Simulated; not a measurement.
Nb₃Si: what symmetry allows forces and stress to be

```yaml
crystal:
  lattice:
    - [4.22000, 0.00000, 0.00000]
    - [0.00000, 4.22000, 0.00000]
    - [0.00000, 0.00000, 4.22000]
  atoms:
    - { symbol: Nb, position: [0.00000, 0.50000, 0.50000] }
    - { symbol: Nb, position: [0.50000, 0.00000, 0.50000] }
    - { symbol: Nb, position: [0.50000, 0.51066, 0.00000] }
    - { symbol: Si, position: [0.00000, 0.00000, 0.00000] }
```

Theory: DFT PBE, scalar-relativistic, plane waves, PAW.

Cutoff 420 eV; k points 10×10×10 on the computed 4-atom cell (Γ-centred); Gaussian smearing, width 0.10 eV; no spin polarisation.

This distorted cell has space group Pmm2, with 4 operations.

Q: Without a calculation: in which directions can each atom feel a force?

A: A force must be left unchanged by every operation that keeps its atom in place, so it lies in the space that those operations leave fixed. Atoms that the group maps onto each other feel forces of one size.
```tsv
atom	site symmetry	operations at the site	equivalent to atom	allowed force (Cartesian)
Nb1	mm2	4	1	along (0.00, 1.00, 0.00)
Nb2	mm2	4	2	along (0.00, 1.00, 0.00)
Nb3	mm2	4	3	along (0.00, 1.00, 0.00)
Si4	mm2	4	4	along (0.00, 1.00, 0.00)
```

That leaves 4 independent force components of 12, tied by 1 condition that the forces sum to zero, so 3 remain. A relaxation in this cell that keeps the symmetry moves the atoms in these directions alone.

Q: And the stress tensor?

A: It must be invariant under the point group, which leaves 3 independent components: yz, xz, xy vanish.

Q: Do the computed values obey this?

A: Yes. Forces (eV/Å):
```
Nb1  0.000  0.098  0.000
Nb2  0.000  0.169  0.000
Nb3  0.000 -0.344  0.000
Si4  0.000  0.077  0.000
```

Stress (GPa, compression positive, xx yy zz yz xz xy): -15.47 -15.44 -15.43 0.00 0.00 0.00. The program imposes the same operations on density, forces and stress, so this confirms the analysis and is no independent test of the calculation.

The PBE single point behind this (4 atoms in its input) needed 17 s of wall time on one thread (processor not recorded). The program was a development build.
